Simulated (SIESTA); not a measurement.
Crystal: TaC.

```
Ta C
1.0
     0.00000    2.22300    2.22300
     2.22300    0.00000    2.22300
     2.22300    2.22300    0.00000
Ta C
1 1
Direct
  0.00000 0.00000 0.00000
  0.50000 0.50000 0.50000
```

Base run:

- Program: SIESTA 5.4.2
- Functional: PBE
- Potentials or basis: PseudoDojo 0.4 standard (PBE files)
- Basis: DZP (energy shift 0.003 Ry; two zetas on semicore shells)
- Grid cutoff: 800 Ry
- Energy shift: 0.003 Ry
- k mesh: 10 × 10 × 10
- Occupations: fermi-dirac, width 0.05 eV
- Spin: no spin polarisation

Its results: band gap on the k mesh none (metal or under the smearing width); pressure 10.4 GPa.

Question: The run is repeated on the same cell with these changes: functional from PBE to AM05; potentials or basis from PseudoDojo 0.4 standard (PBE files) to PseudoDojo 0.4 standard (PBEsol files). What comes out?

Answer: Band gap on the k mesh none (metal or under the smearing width); pressure 0.9 GPa.

Caveats: short orbitals over semicore shells can move pressures by several GPa; the basis of atomic orbitals isn't converged, which shifts pressures, moduli and gaps; the potentials were made for another functional, which shifts forces and pressure (some runs); spin-orbit coupling is left out, which moves the levels of the heavy elements (some runs).

Wall times with 2 atoms in the input: PBE single point, 80 s on one thread of Arm Neoverse V1; AM05 band structure, 1.9 min on one thread of Intel Xeon Platinum 8259CL (Skylake/Cascade Lake). Launch command: `siesta TaC.fdf > TaC.out 2>&1`. Each time covers all that its run computed. The hosts were shared, so the times are rough.
